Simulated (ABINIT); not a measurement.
Write the native input for ABINIT 10.8.3 (patched build) that does the following.

- Task: band structure
- Functional: LDA
- Potentials or basis: PseudoDojo NC SR LDA v0.4 stringent
- Cutoff: 762 eV
- k mesh: 8 × 8 × 8
- Occupations: fermi-dirac, width 0.05 eV
- Spin: no spin polarisation

PIr2:

```
Ir P
1.0
     0.00000    2.76750    2.76750
     2.76750    0.00000    2.76750
     2.76750    2.76750    0.00000
Ir P
2 1
Cartesian
  4.1513 4.1513 4.1513
  1.3838 1.3838 1.3838
  0.0000 0.0000 0.0000
```

These files were run (other wordings do the same):

run.abi

```
# Datasets: ground state, then fixed potential
ndtset 2

# Pseudopotentials
pp_dirpath "./"
pseudos "Ir.upf, P.upf"

# Structure
acell 3.9138360339 3.9138360339 3.9138360339 Angstrom
rprim
     0.0000000000     0.7071067812     0.7071067812
     0.7071067812     0.0000000000     0.7071067812
     0.7071067812     0.7071067812     0.0000000000
ntypat 2
znucl 77 15
natom 3
typat 1 1 2
xred
     0.7500000000     0.7500000000     0.7500000000
     0.2500000000     0.2500000000     0.2500000000
     0.0000000000     0.0000000000     0.0000000000

# Plane-wave basis
ecut 761.918815 eV

# Exchange and correlation
ixc 7

# Bands and occupations
occopt 3
tsmear 0.00183747

# SCF cycle
nstep 100

# Output
iomode 3
prtwf 0
prteig 0
prtebands 0
prtden1 1

# Dataset 1
kptopt1 1
ngkpt1 8 8 8
nshiftk1 1
shiftk1 0.0 0.0 0.0
nband1 24
tolvrs1 1.0e-10

# Dataset 2: bands along G-X-W-K-G-L-U-W-L-K
iscf2 -2
getden2 1
nband2 30
nbdbuf2 4
tolwfr2 1.0e-11
kptopt2 -9
ndivsm2 5
prteig2 1
prtvol2 -3
kptbounds2
     0.0000000000     0.0000000000     0.0000000000
     0.5000000000     0.0000000000     0.5000000000
     0.5000000000     0.2500000000     0.7500000000
     0.3750000000     0.3750000000     0.7500000000
     0.0000000000     0.0000000000     0.0000000000
     0.5000000000     0.5000000000     0.5000000000
     0.6250000000     0.2500000000     0.6250000000
     0.5000000000     0.2500000000     0.7500000000
     0.5000000000     0.5000000000     0.5000000000
     0.3750000000     0.3750000000     0.7500000000
```

Potentials or basis: PseudoDojo NC SR LDA v0.4 stringent.

Command:

```bash
$ abinit run.abi > log 2>&1
```

Results of the run:

```json
{"Pressure": "-6.1 GPa", "Band gap on the k mesh": "none (metal or under the smearing width)", "Valence electrons inside the program's atomic spheres": "Ir 13.45; P 2.89"}
```

Caveat: spin-orbit coupling is left out, which moves the levels of the heavy elements.

Wall time 2.6 min on 1 thread of Arm Neoverse V1, on a shared host, peak memory 0.14 GiB.
